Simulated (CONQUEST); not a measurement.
Cu3N under changes of volume

One of the cells (13.794 Å³/atom); the others are scaled copies at fixed shape and fractional positions:

```
Cu N
1.0
     3.80700    0.00000    0.00000
     0.00000    3.80700    0.00000
     0.00000    0.00000    3.80700
Cu N
3 1
Cartesian
  1.9035 0.0000 0.0000
  0.0000 1.9035 0.0000
  0.0000 0.0000 1.9035
  0.0000 0.0000 0.0000
```

```yaml
Program: CONQUEST 1.3
Functional: PBE
Potentials_or_basis: PseudoDojo NC PBE, DZP, grid of 40 × 40 × 40 points
k_mesh: 7 × 7 × 7
Occupations: fermi-dirac, width 0.05 eV
Spin: no spin polarisation
```

```tsv
volume (Å³/atom)	energy over the lowest point (meV/atom)	pressure (GPa)	gap on the mesh (eV)
12.966	50.53	12.6	1.00
13.242	30.87	10.4	1.03
13.518	15.44	7.4	1.06
13.794	5.76	3.9	1.10
14.070	?	?	?
14.346	0.00	-0.1	1.12
14.622	1.92	-2.1	1.06
```

Problem. What does the run at 14.070 Å³/atom give?

Solution. Energy over the lowest point 1.32 meV/atom; pressure 1.5 GPa; gap on the mesh 1.13 eV.

Worked out: A Birch-Murnaghan fit of order 3 (a polynomial in V^(-2/3)) to the other rows has its minimum at 14.29 Å³/atom with B0 = V·E''(V) = 111 GPa and B' = 4.7. It gives 0.81 meV/atom at 14.070 Å³/atom, against the run's 1.32, and -dE/dV = 1.8 GPa, against 1.5. A parabola through the other rows of the gap, of slope 0.00698 eV per unit of ln V there, gives 1.10 eV, against the run's 1.13.

Energies are extrapolated to zero smearing.

Caveats: an odd mesh through Γ misses points on the zone boundary, where band edges often lie; the basis of atomic orbitals isn't converged, which shifts pressures, moduli and gaps.

Cost: 7 timed runs behind this (PBE equation of state) needed 49 to 64 s of wall time each (median 52 s), on one thread of AMD EPYC 9R45 (Zen 5). Launch command: `Conquest`. The hosts were shared with other jobs, which can slow a run.
